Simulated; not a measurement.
# Varying the input for SnTe₂Pb

All trials start from this input:

```yaml
crystal:
  lattice:
    - [2.2822059927, 1.3176322443, 7.4586139763]
    - [-2.2822059927, 1.3176322443, 7.4586139763]
    - [0.0, -2.6352644885, 7.4586139763]
  atoms:
    - { symbol: Sn, position: [0.5, 0.5, 0.5] }
    - { symbol: Te, position: [0.24747241, 0.24747241, 0.24747241] }
    - { symbol: Te, position: [0.75252759, 0.75252759, 0.75252759] }
    - { symbol: Pb, position: [0.0, 0.0, 0.0] }
basis:
  ecutwfc: 420
kpoints:
  mp_grid: { grid: [6, 6, 6] }
hamiltonian:
  xc: pbe
scf:
  occupations: { method: gaussian, width: 0.1 }
output:
  forces: true
  stress: true
  eigenvalues: true
```

Command:

```bash
dft run input.yaml --threads 1 --pin off --max-ram 1331MiB --backend cpu --events-out ev --progress --plain --runs-dir out
```

The run converges in 6 SCF iterations on 32 irreducible k-points: pressure 0.66 GPa, largest force 0.018 eV/Å, gap on the sampled k-points 0.40 eV.

Settings here are deliberately varied, not converged. Each trial's input is given as a difference from the reference's; energies are extrapolated to zero smearing where there is one, and pressure is positive in compression. Charged cells sit in a uniform background, and their pressures hang on that convention.

Question: Trial 1:

```diff
+total_charge: 1
 kpoints:
-  mp_grid: { grid: [6, 6, 6] }
+  mp_grid: { kspacing: 0.97 }
```

What happens?

Answer: The run converges in 9 SCF iterations on 4 irreducible k-points: pressure 0.47 GPa (with the neutralising background of the charged cell), largest force 0.292 eV/Å, no gap.

Question: Trial 2:

```diff
 basis:
+  ecutrho_ratio: 4
 kpoints:
-  mp_grid: { grid: [6, 6, 6] }
+  mp_grid: { kspacing: 1.0 }
 scf:
+  max_iter: 75
+magnetization:
+  spin_polarized: true
+  noncollinear: true
```

How does this run end?

Answer: The program refuses the input:

```text
Error: inconsistent input (magnetization.noncollinear, magnetization.spin_polarized): are mutually exclusive — non-collinear runs carry the full vector magnetisation; drop spin_polarized
```

Next try, with these keys changed back:

```diff
-magnetization:
-  spin_polarized: true
-  noncollinear: true
```

The run converges in 7 SCF iterations on 4 irreducible k-points: energy 266 meV per atom above the reference, pressure 3.57 GPa, largest force 0.218 eV/Å.

Question: Trial 3:

```diff
 basis:
-  ecutwfc: 420
+  ecutwfc: 260
+  ecutrho_ratio: 5
 kpoints:
-  mp_grid: { grid: [6, 6, 6] }
+  mp_grid: { grid: [3, 3, 3], shift: [0, 0, 0.5] }
 scf:
-  occupations: { method: gaussian, width: 0.1 }
+  occupations: { method: fixed }
+accuracy: medium
```

How does this run end?

Answer: The run converges in 7 SCF iterations on 10 irreducible k-points: energy 422 meV per atom above the reference, pressure 0.60 GPa, largest force 0.038 eV/Å, gap on the sampled k-points 1.17 eV. It warns that the cutoff lies under the recommended one, 420 eV for these potentials; that the mesh lowers the symmetry.

Question: Trial 4:

```diff
 crystal:
+  symmetry: { tolerance: 0.01 }
 kpoints:
-  mp_grid: { grid: [6, 6, 6] }
+  mp_grid: { grid: [3, 3, 3] }
 hamiltonian:
-  xc: pbe
+  xc: pbesol
```

What happens?

Answer: The run converges in 7 SCF iterations on 6 irreducible k-points: pressure -1.76 GPa, largest force 0.080 eV/Å, gap on the sampled k-points 0.36 eV.

Question: Trial 5:

```diff
+total_charge: -1
 basis:
-  ecutwfc: 420
+  ecutwfc: 160
 scf:
+  lower_state_search: "off"
```

How does this run end?

Answer: The run converges in 9 SCF iterations on 32 irreducible k-points: pressure -8.92 GPa (with the neutralising background of the charged cell) (unreliable at so low a cutoff), largest force 0.114 eV/Å (unreliable too), no gap. It warns that the cutoff lies under the recommended one, 420 eV for these potentials.

Question: Trial 6:

```diff
 basis:
-  ecutwfc: 420
+  ecutwfc: "12 Ha"
 kpoints:
-  mp_grid: { grid: [6, 6, 6] }
+  mp_grid: { grid: [3, 3, 3], shift: [0.25, 0.25, 0.25] }
 hamiltonian:
-  xc: pbe
+  xc: rpbe
 scf:
-  occupations: { method: gaussian, width: 0.1 }
+  occupations: { method: methfessel_paxton, width: 0.014 }
```

What happens?

Answer: The run converges in 7 SCF iterations on 10 irreducible k-points: pressure 2.15 GPa, largest force 0.100 eV/Å, gap on the sampled k-points 0.60 eV. It warns that the cutoff lies under the recommended one, 420 eV for these potentials. Forces of RPBE on these PAW sets can be off by 10 %.

Question: Trial 7:

```diff
 kpoints:
-  mp_grid: { grid: [6, 6, 6] }
+  mp_grid: { grid: [3, 3, 3], shift: [0, 0, 0.5] }
 scf:
+  n_extra_bands: 8
```

What does the program give?

Answer: The run converges in 7 SCF iterations on 10 irreducible k-points: energy 4.04 meV per atom below the reference, pressure 0.58 GPa, largest force 0.030 eV/Å, gap on the sampled k-points 1.16 eV. It warns that the mesh lowers the symmetry.

Question: Trial 8:

```diff
-basis:
-  ecutwfc: 420
+basis: {}
 kpoints:
-  mp_grid: { grid: [6, 6, 6] }
+  mp_grid: { grid: [3, 3, 3] }
 hamiltonian:
+  pseudopotentials: { kind: nc }
 scf:
-  occupations: { method: gaussian, width: 0.1 }
+  occupations: { method: gaussian, width: "0.01 Ry" }
```

How does this run end?

Answer: The run converges in 9 SCF iterations on 6 irreducible k-points: at 1120 eV, the cutoff that these potentials take when none is typed, pressure 0.68 GPa, largest force 0.087 eV/Å, gap on the sampled k-points 0.42 eV.

Wall times with 4 atoms in the input, where recorded: RPBE single point, 6.2 s; PBEsol single point, 7.2 s; PBE single point (7 runs), 5.1 to 35 s each. They ran on one thread (processor not recorded). Each time covers all that its run computed. The program was a development build.
